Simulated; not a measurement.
As2O3: a run for the field gradients

```yaml
crystal:
  lattice:
    - [8.0131, 0.0, 0.0]
    - [0.0, 4.5717, 0.0]
    - [-6.1442092801, 0.0, 8.9217579342]
  atoms:
    - { symbol: As, position: [0.0553, 0.70874, 0.37163] }
    - { symbol: As, position: [0.9447, 0.20874, 0.12837] }
    - { symbol: As, position: [0.9447, 0.29126, 0.62837] }
    - { symbol: As, position: [0.0553, 0.79126, 0.87163] }
    - { symbol: As, position: [0.5826, 0.66798, 0.19857] }
    - { symbol: As, position: [0.4174, 0.16798, 0.30143] }
    - { symbol: As, position: [0.4174, 0.33202, 0.80143] }
    - { symbol: As, position: [0.5826, 0.83202, 0.69857] }
    - { symbol: O, position: [0.0804, 0.3592, 0.3147] }
    - { symbol: O, position: [0.9196, 0.8592, 0.1853] }
    - { symbol: O, position: [0.9196, 0.6408, 0.6853] }
    - { symbol: O, position: [0.0804, 0.1408, 0.8147] }
    - { symbol: O, position: [0.8332, 0.6494, 0.3665] }
    - { symbol: O, position: [0.1668, 0.1494, 0.1335] }
    - { symbol: O, position: [0.1668, 0.3506, 0.6335] }
    - { symbol: O, position: [0.8332, 0.8506, 0.8665] }
    - { symbol: O, position: [0.4666, 0.5419, 0.289] }
    - { symbol: O, position: [0.5334, 0.0419, 0.211] }
    - { symbol: O, position: [0.5334, 0.4581, 0.711] }
    - { symbol: O, position: [0.4666, 0.9581, 0.789] }
kpoints:
  mp_grid: { grid: [4, 5, 3] }
scf:
  occupations: { method: fermi_dirac, width: 0.02 }
  max_iter: 60
hamiltonian:
  xc: gga
  pseudopotentials: { kind: paw }
output:
  forces: true
  stress: true
  populations: true
  efg:
    quadrupole_moments_barn: { As: 0.311, O: -0.02558 }
    contact_densities: true
```

```sh
dft run input.yaml --threads 1 --pin off --max-ram 3072MiB --backend cpu --events-out ev --progress --plain --runs-dir out
```

(1) Does this calculation finish, and if not, why?

## Answers

(1) The input was rejected before any iteration. The input holds an unknown functional. The program says:

```
Error: YAML parse error: error: line 33 column 7: hamiltonian.xc: unknown variant `gga`, expected one of `lda`, `lda-pw`, `pw92`, `pbe`, `pbesol`, `rpbe`, `revpbe`, `blyp`, `pbe0`, `revpbe0`, `b3lyp`, `b3lyp5`, `hse06`, `wpbeh`, `hiss`, `lc_wpbe`, `cam_b3lyp`, `hf`, `r2scan`, `r2scanh`, `r2scan0`, `r2scan50`
  --> <input>:33:7
   |
31 |   max_iter: 60
32 | hamiltonian:
33 |   xc: gga
   |       ^ hamiltonian.xc: unknown variant `gga`, expected one of `lda`, `lda-pw`, `pw92`, `pbe`, `pbesol`, `rpbe`, `revpbe`, `blyp`, `pbe0`, `revpbe0`, `b3lyp`, `b3lyp5`, `hse06`, `wpbeh`, `hiss`, `lc_wpbe`, `cam_b3lyp`, `hf`, `r2scan`, `r2scanh`, `r2scan0`, `r2scan50`
34 |   pseudopotentials: { kind: paw }
35 | output:
   |
```

Against a sound input the change was `hamiltonian.xc`: pbe → gga; `scf.max_iter`: not typed → 60.

With the sound settings the run converges and gives V_zz (10²¹ V/m²) As1 -28.0 (η 0.15), As5 -26.2 (η 0.17), O9 11.72 (η 0.47), O13 11.34 (η 0.55), O17 11.59 (η 0.67); a site carries the number of its first atom in the input. The calculated pressure of 8 GPa (PBE) comes largely from the unrelaxed atoms: it is 2.1 GPa once they are relaxed in the same cell. The largest force is 1.4 eV/Å, so the atoms aren't at the calculated equilibrium and relaxing them would move these values.
